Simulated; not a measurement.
CaZn2P2:

```
CELL_PARAMETERS angstrom
4.03800 0.00000 0.00000
-2.01900 3.49701 0.00000
0.00000 0.00000 6.83600
ATOMIC_POSITIONS crystal
Zn 0.66667 0.33333 0.36820
Zn 0.33333 0.66667 0.63180
Ca 0.00000 0.00000 0.00000
P 0.66667 0.33333 0.73940
P 0.33333 0.66667 0.26060
```

```yaml
Program: an electronic-structure code
Task: single point
Functional: PBE
Potentials_or_basis: built-in PAW
Cutoff: "420 eV (not typed: the program's choice for these potentials)"
k_mesh: 8 × 8 × 4
Occupations: fermi-dirac, width 0.05 eV
Spin: no spin polarisation
```

On this cell: pressure 0.1 GPa; largest force 0.066 eV/Å; band gap on the k mesh 0.88 eV, indirect (least direct gap 1.01 eV).

The same run follows on a disturbed copy (atoms moved at random, drawn with an rms of 0.05 Å):

```
CELL_PARAMETERS angstrom
4.03800 0.00000 0.00000
-2.01900 3.49701 0.00000
0.00000 0.00000 6.83600
ATOMIC_POSITIONS crystal
Zn 0.65049 0.33183 0.36627
Zn 0.32784 0.67282 0.63395
Ca 0.00367 0.00438 0.00035
P 0.67157 0.33447 0.73257
P 0.34234 0.66422 0.25535
```

Question: What changes?

Answer: The energy moves by +7.3 meV/atom; pressure 0.3 GPa; largest force 0.524 eV/Å; band gap on the k mesh 0.83 eV, indirect (least direct gap 1.00 eV).

Forces on the atoms (eV/Å):
```
Zn   0.456 -0.064 -0.067
Zn   0.227 -0.081 -0.115
Ca   0.042 -0.052 -0.074
P   -0.232  0.076  0.126
P   -0.493  0.120  0.130
```

Stress tensor (GPa, compression positive):
```
 0.43 -0.14  0.16
-0.14  0.42  0.01
 0.16  0.01  0.16
```

A k mesh can miss the band edges.

Cost: of two timed runs behind this (PBE single point; inputs of 5 atoms), the shorter took 2.5 s of wall time and the longer 20 s, on 2 threads of Arm Neoverse V2. Launch command: `dft run input.yaml --threads 2 --pin off --max-ram 5120MiB --backend cpu --events-out ev --progress --plain --runs-dir out`. The hosts were shared with other jobs. The program was a development build.
